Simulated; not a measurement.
A plane-wave DFT run (scalar-relativistic PAW potentials unless the input names others): input and command.

```yaml
crystal:
  lattice:
    - [1.6300339167, 0.9411005206, 6.0099886999]
    - [-1.6300339167, 0.9411005206, 6.0099886999]
    - [0.0, -1.8822010411, 6.0099886999]
  atoms:
    - { symbol: Sn, position: [0.0864914347, 0.0864914347, 0.0864914347] }
    - { symbol: Sn, position: [0.9135085653, 0.9135085653, 0.9135085653] }
basis:
  ecutwfc: "120 eV"
kpoints:
  mp_grid: { grid: [12, 12, 12] }
hamiltonian:
  xc: r2scan
scf:
  occupations: { method: gaussian, width: 0.1 }
  max_iter: 80
output:
  forces: true
  eigenvalues: true
  stress: true
```

```bash
dft run input.yaml --threads 2 --pin off --max-ram 5120MiB --backend cpu --events-out ev --progress --plain --runs-dir out
```

Abridged log:
```
Pseudopotentials: kind: paw
Pseudopotential: Sn, paw, valence charge 14, recommended cutoff 500 eV (meta_gga)
Functional definition: r2SCAN
Crystal: 2 atoms, lattice volume = 55.317 Å³
Basis set: ecut = 120 eV, 149 PW (Γ), FFT grids on a1−a3, a2−a3, a3, exchange–correlation on 60×60×96 points (64 copies of the dense FFT grid, shifted against one another)
Bands: 18, of which v1, the nominal top of the filled ones, is band 14 counted from 1 (13 counted from 0)
Symmetry: 12 space group operations
Space group: R-3m (ITA 166), of the structure as read, at distance tolerance 3.8e-5 Å
k-points: 189 of 1728
Initial density: superposition of atomic densities (neutral atoms: chi_scale 0, normalization atom), corrected by the library's trained network
Initial wavefunctions: pseudopotential atomic-orbital guess
Functional: x = r2scan, c = r2scan; τ floored in thin density (d = 2e-4 eV/Å³)
SCF iter   1: F=—  HF=-11883.629462 eV  |F-HF|=—  |Δ(HF+E_count)|=         —  Δρ=5.24e-1  dr2=9.73e1  dr2_τ=2.17e0  ethr=1.77e-3  ⟨swp⟩=4.8  Hψ=14294  notcnv=0
SCF iter   2: F=—  HF=-11838.012385 eV  |F-HF|=—  |Δ(HF+E_count)|=    4.56e1  Δρ=2.62e-1  dr2=2.32e1  dr2_τ=1.08e-1  ethr=1.77e-3  ⟨swp⟩=4.0  Hψ=12195  notcnv=0  defer=70
SCF iter   3: F=—  HF=-11824.433763 eV  |F-HF|=—  |Δ(HF+E_count)|=    1.36e1  Δρ=2.75e-2  dr2=2.59e-1  dr2_τ=2.52e-3  ethr=1.77e-3  ⟨swp⟩=4.1  Hψ=10051  notcnv=0  defer=68
SCF iter   4: F=—  HF=-11824.291741 eV  |F-HF|=—  |Δ(HF+E_count)|=   1.42e-1  Δρ=5.64e-3  dr2=7.88e-3  dr2_τ=3.69e-4  ethr=9.24e-4  ⟨swp⟩=2.9  Hψ=7853  notcnv=0  defer=62
SCF iter   5: F=—  HF=-11824.291496 eV  |F-HF|=—  |Δ(HF+E_count)|=   2.45e-4  Δρ=1.18e-3  dr2=4.25e-4  dr2_τ=9.18e-6  ethr=2.82e-5  ⟨swp⟩=2.0  Hψ=4241  notcnv=0  defer=62
SCF iter   6: F=—  HF=-11824.291568 eV  |F-HF|=—  |Δ(HF+E_count)|=   7.20e-5  Δρ=1.92e-4  dr2=3.50e-5  dr2_τ=4.43e-7  ethr=1.52e-6  ⟨swp⟩=1.0  Hψ=3341  notcnv=0  defer=62
SCF iter   7: F=—  HF=-11824.291553 eV  |F-HF|=—  |Δ(HF+E_count)|=   1.44e-5  Δρ=2.34e-5  dr2=3.58e-7  dr2_τ=4.53e-9  ethr=1.25e-7  ⟨swp⟩=2.0  Hψ=4131  notcnv=0  defer=62
SCF iter   8: F=-11824.291553 eV  HF=-11824.291553 eV  |F-HF|=2.21e-8  |Δ(HF+E_count)|=   4.17e-8  Δρ=5.73e-6  dr2=4.26e-8  dr2_τ=2.44e-10  ethr=3.57e-10  ⟨swp⟩=6.3  Hψ=15140  notcnv=0
SCF 1 converged in 8 iterations: F = -11824.291553 eV  dr2 = 4.26e-8
SCF converged after 8 iterations
Free energy (F): -11824.291553 eV
Harris-Foulkes:  -11824.291553 eV  (|F-HF|=2.21e-8)
Internal energy: -11824.286127 eV  (E = F + TS)
E sigma→0 (E₀):  -11824.288840 eV
Entropy (-TS):   -0.005427 eV (-2.713 meV/atom)
Fermi energy:    10.476213 eV
--- Forces (eV/Å), atoms counted from 1 ---
  atom   1  Sn     0.00000000     0.00000000    -1.24592767
  atom   2  Sn     0.00000000     0.00000000     1.24592767
--- Stress (GPa, compression-positive) ---
       -3.274375       0.000000       0.000000
        0.000000      -3.274375       0.000000
        0.000000       0.000000       7.867396
  P = ⅓ Tr σ = 0.4395 GPa (4.395 kbar)
```

Task: Find the fault.

Result: The fault is a cutoff far too low (basis.ecutwfc: 500 → "120 eV", the first being the value of the sound run). Setting it back cures it. The log, from which this was withheld above, says: «Warning: basis.ecutwfc = 120 eV is below the records' recommended 500 eV, and the density's cutoff is lower with it unless basis.ecutrho_ratio is high enough to keep the records' density cutoff: compare with a run at a higher cutoff» The run converged all the same, with an energy at zero smearing 126.3 eV/atom above the reference's, pressure 0.44 GPa, largest force 1.246 eV/Å, no gap on the mesh, so convergence alone doesn't show that an input is right. A reference run on usual settings, whose relaxation ended at this geometry, converged, and the end of its own relaxation has pressure 0.05 GPa, largest force 0.017 eV/Å, no gap on the mesh.

Time: 3 s on 2 threads of Arm Neoverse V1 (shared host), peak memory 0.32 GiB.